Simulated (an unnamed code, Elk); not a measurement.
Convergence of TlCl

```
Tl Cl
1.0
     3.83400    0.00000    0.00000
     0.00000    3.83400    0.00000
     0.00000    0.00000    3.83400
Tl Cl
1 1
Cartesian
  0.0000 0.0000 0.0000
  1.9170 1.9170 1.9170
```

Atom numbers follow the list: Tl1, Cl2.

The cell is COD entry 9008794, as deposited and not checked against the literature; nothing was relaxed. It is an old determination, and later ones may differ.

Spin–orbit coupling is left out, though it moves levels of the heavy atoms by tenths of an eV or more.

Sphere radii of the base run: Tl 2.80, Cl 2.20 bohr.

Computed with DFT, PBE, all-electron APW+lo, Dirac cores, scalar-relativistic bands (Elk 11.2.3 with local patches).

Sampling and basis: a Γ-centred 6×6×6 k mesh, Fermi–Dirac smearing of 0.0136 eV, R·Kmax = 8 on the mean sphere radius, lmax = 10, no spin polarisation; Elk's stock basis has no local orbital for empty d or f shells, so empty levels can lie too high; the unnamed code's LAPW agrees with Elk's plain run of this crystal within 0.15 eV in the gap (where the two part, Elk's levels and gaps are left out). One setting is then changed at a time.

```json
{"lmaxo": "7 (base)", "free energy less the base's (meV/atom)": "0.0", "gap on the mesh (eV)": "2.087", "Tl1 1s below the valence-band top (eV)": "85486.65", "charge in the sphere of Tl1 (e)": "79.391", "loops": "17", "basis size at Γ": "225"}
{"lmaxo": "3", "free energy less the base's (meV/atom)": "0.3", "gap on the mesh (eV)": "2.087", "Tl1 1s below the valence-band top (eV)": "85486.65", "charge in the sphere of Tl1 (e)": "79.390", "loops": "17", "basis size at Γ": "225"}
{"lmaxo": "5", "free energy less the base's (meV/atom)": "?", "gap on the mesh (eV)": "2.087", "Tl1 1s below the valence-band top (eV)": "85486.65", "charge in the sphere of Tl1 (e)": "79.391", "loops": "17", "basis size at Γ": "225"}
{"lmaxo": "9", "free energy less the base's (meV/atom)": "0.0", "gap on the mesh (eV)": "2.087", "Tl1 1s below the valence-band top (eV)": "85486.65", "charge in the sphere of Tl1 (e)": "79.391", "loops": "17", "basis size at Γ": "225"}
```

Fill in "free energy less the base's (meV/atom)" for the row "5".

0.7.

Wall-clock times with 2 atoms in the input: unnamed code, 7.1 s, on one thread (processor not recorded). The unnamed code was a development build.
